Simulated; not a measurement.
Relaxed bulk Bi₂Te₂S:

```xyz
5
Lattice="2.1237 1.2261 9.8059 -2.1237 1.2261 9.8059 0.0000 -2.4523 9.8059" Properties=species:S:1:pos:R:3 pbc="T T T"
Bi    0.0000    0.0000   17.8984
Bi    0.0000    0.0000   11.5192
Te    0.0000    0.0000    6.3001
Te    0.0000    0.0000   23.1174
S     0.0000    0.0000    0.0000
```

Miller indices refer to the conventional cell of R-3m (No. 166), a = 4.247 Å, b = 4.247 Å, c = 29.418 Å, α = 90.00°, β = 90.00°, γ = 120.00°. The bulk's gap is 0.12 eV.

The (001) slab of 10 planes, 16.8 Å thick with 15 Å of vacuum as cut; outer planes Te (top) and Te (bottom).

All numbers below come from an electronic-structure code, DFT PBE+D3(BJ), scalar-relativistic, plane waves, PAW. Plane waves to 420 eV, a k mesh through Γ of 9×9×1 on the computed 10-atom cell and Gaussian smearing (0.05 eV); no spin polarisation. The cell repeats along c with a dipole correction in the vacuum.

With the atoms at the bulk's places:

For the slab as cut, the surface energy (mean of both faces) is 0.21 J/m². The gap of the slab on the mesh is 0.63 eV.

**Question.** What changes when all atoms relax within this surface cell and its symmetry?

**Answer.** The energy changes by under 0.001 J/m² a face, and the largest move is 0.01 Å.

```yaml
Surface_energy_mean_of_both_faces: 0.21 J/m²
Gap_of_the_slab_on_the_mesh: 0.63 eV
```

```
plane (bottom to top) atoms spacing to next, bulk (Å) relaxed (Å) change (%)
                    1     Te                      1.792        1.788        -0.2
                    2     Bi                      1.713        1.721        +0.4
                    3      S                      1.713        1.718        +0.2
                    4     Bi                      1.792        1.794        +0.1
                    5     Te                      2.794        2.794         0.0
                    6     Te                      1.792        1.794        +0.1
                    7     Bi                      1.713        1.718        +0.2
                    8      S                      1.713        1.721        +0.4
                    9     Bi                      1.792        1.788        -0.2
                   10     Te
```

Spin-orbit coupling is left out, which matters for the bands of heavy elements. An odd mesh misses points on the zone edge, so a gap read on it can be too wide. Gaps are read on the k points sampled, so a band crossing between them can be missed.

Wall times, where recorded: PBE+D3(BJ) single point (2 runs, 5 to 10 atoms), 79 to 82 s each; PBE+D3(BJ) cell relaxation (5 atoms), 4.5 min; PBE+D3(BJ) relaxation (10 atoms), 4.8 min. They ran on one thread (processor not recorded). Launch command: `dft run input.yaml --threads 1 --pin off --max-ram 3072MiB --backend cpu --events-out ev --progress --plain --runs-dir out`. Each time covers all that its run computed. The program was a development build.
